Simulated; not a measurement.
Below is the output of a Python script on the program through its Python package that makes a convergence test of the plane-wave cutoff of CaF2, space group P4/mmm. Write a script that gives it. Settings (first run): r2SCAN, PAW, cutoff 250 eV, 5×5×6 k-points, fixed occupations. The script varies cutoff (eV): 250, 325, 400, 475.

```
Ca F
1.0
     3.74957    0.00000    0.00000
     0.00000    3.74957    0.00000
     0.00000    0.00000    3.02289
Ca F
1 2
Direct
  0.00000 0.00000 0.50000
  0.00000 0.50000 0.00000
  0.50000 0.00000 0.00000
```

Running `python run_ecut.py` prints:
```text
 cutoff (eV)  F/atom (eV)  iterations  gap by band count (eV)  plane waves
         250  -1147.22611           7                 6.11959          379
         325  -1148.95497           6                 5.90899          553
         400  -1149.11169           6                 5.90742          745
         475  -1149.11684           6                 5.90752         1011
250: +1890.73 meV/atom
325: +161.87 meV/atom
400: +5.15 meV/atom
```

One script that gives this output:

Script `run_ecut.py`:
```python
import warnings

import dft as az
import pandas as pd


def main() -> None:
    warnings.simplefilter("ignore", az.DeckWarning)

    lattice = az.Lattice.of(
        (3.749573, 0.0, 0.0),
        (0.0, 3.749573, 0.0),
        (0.0, 0.0, 3.022894),
    )
    sites = [
        ("Ca", (0.0, 0.0, 0.5)),
        ("F", (0.0, 0.5, 0.0)),
        ("F", (0.5, 0.0, 0.0)),
    ]
    cell = az.Crystal(lattice=lattice)
    for symbol, position in sites:
        cell = cell.atom(symbol, position)

    setup = (
        cell.calculation()
        .functional("r2scan")
        .kpoints(density=2.8)
        .occupations("Fixed")
        .band_table()
    )

    rows = []
    for value in [250, 325, 400, 475]:
        report = setup.basis(value).run(threads=1, pin="off").report
        rows.append((value, report["free_energy_ev"] / len(report["lattice"]["sites"]), report["n_iterations"], report["gap_by_band_count_ev"], report["n_pw"]))

    table = pd.DataFrame(rows, columns=["cutoff (eV)", "F/atom (eV)", "iterations", "gap by band count (eV)", "plane waves"])
    print(table.round(5).to_string(index=False))

    for row in rows[:-1]:
        shift = 1000 * (row[1] - rows[-1][1])
        print(f"{row[0]}: {shift:+.2f} meV/atom" + ("  (within 5 meV)" if abs(shift) < 5 else ""))


if __name__ == "__main__":
    main()
```

What to keep in mind:
- Along an axis with an odd division the mesh misses the point at one half; a gap read on a finite mesh is an upper bound on this functional's gap.
- Semilocal gaps usually lie well under measured ones.
- The structure comes from a database of computed cells and needn't be a stable or known phase.
- Levels are Kohn-Sham eigenvalues on this mesh.
- Shifts are counted from the last row, which is itself no proven limit.
- The script silences the warnings on its input, which a real study should read.
- The whole script took 5.9 s on 1 thread of Intel(R) Xeon(R) 6975P-C (Granite Rapids), with other jobs on the host, peak memory 0.46 GiB.

(Lines on the test bed's own set-up are left out of the output.)
